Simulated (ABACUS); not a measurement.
Write the native input for ABACUS 3.10.1 that does the following.

```
Task                                          : single point
Functional                                    : PBE
Potentials or basis                           : PseudoDojo NC SR 0.4.1 PBE standard, lanthanides 3+ (f in core)
Cutoff                                        : 1034 eV
Density cutoff                                : 4136 eV
Basis                                         : plane waves
k mesh                                        : 9 × 9 × 7
Occupations                                   : fermi-dirac, width 0.05 eV
Spin                                          : collinear spin, ferromagnetic start
Starting moments                              : [1.0, 1.0, 1.0] μB
Radial cutoff of the potentials (pseudo_rcut) : 10 bohr
SCF threshold on the density                  : 1e-08
Max SCF steps                                 : 100
Eigensolver                                   : dav
Mixing                                        : broyden
Mixing share                                  : 0.4
Symmetry key                                  : 1
```

Crystal: TmB2.

```
Tm B
1.0
     3.25730    0.00000    0.00000
    -1.62865    2.82090    0.00000
     0.00000    0.00000    3.74730
Tm B
1 2
Direct
  0.00000 0.00000 0.00000
  0.66667 0.33333 0.50000
  0.33333 0.66667 0.50000
```

One way to write it, as run:

INPUT

```
INPUT_PARAMETERS
suffix              TmB2
calculation         scf
basis_type          pw
pseudo_dir          ./
symmetry            1
dft_functional      pbe
ecutwfc             76
pseudo_rcut         10
nspin               2
nbands              13
ks_solver           dav
smearing_method     fd
smearing_sigma      0.00367493
scf_thr             1e-08
scf_nmax            100
mixing_type         broyden
mixing_beta         0.4
cal_force           1
cal_stress          1
kpar                4
```

STRU

```
ATOMIC_SPECIES
Tm 168.9342 Tm.upf
B 10.8100 B.upf

LATTICE_CONSTANT
1.8897261246

LATTICE_VECTORS
3.2573000000 0.0000000000 0.0000000000
-1.6286500000 2.8209045477 0.0000000000
0.0000000000 0.0000000000 3.7473000000

ATOMIC_POSITIONS
Direct

Tm
0.0
1
0.0000000000 0.0000000000 0.0000000000 1 1 1 mag 0

B
0.0
2
0.6666666667 0.3333333333 0.5000000000 1 1 1 mag 0
0.3333333333 0.6666666667 0.5000000000 1 1 1 mag 0
```

KPT

```
K_POINTS
0
Gamma
9 9 7 0 0 0
```

Potentials or basis: PseudoDojo NC SR 0.4.1 PBE standard, lanthanides 3+ (f in core), plane waves.

Run with:

```sh
$ OMP_NUM_THREADS=1 mpirun -np 4 abacus > log
```

Results of the run:

```json
{
 "Band gap on the k mesh": "none (metal or under the smearing width)",
 "Net moment": "0.00 μB per cell",
 "Absolute moment": "0.00 μB per cell"
}
```

Caveat: the magnetic or orbital state may not be the lowest; all typed moments are zero, and the program then starts from 1 μB on every atom; there are fewer bands than atomic start orbitals, so a level may be missed at k points of high symmetry; spin-orbit coupling is left out, which moves the levels of the heavy elements; the 4f electrons are frozen in the core as for a trivalent ion, so they carry no moment and show no levels.

Run time: 12 s on 4 MPI ranks on AMD EPYC 7R13 Processor (Zen 3), on a shared host, peak memory 0.4 GiB a rank.
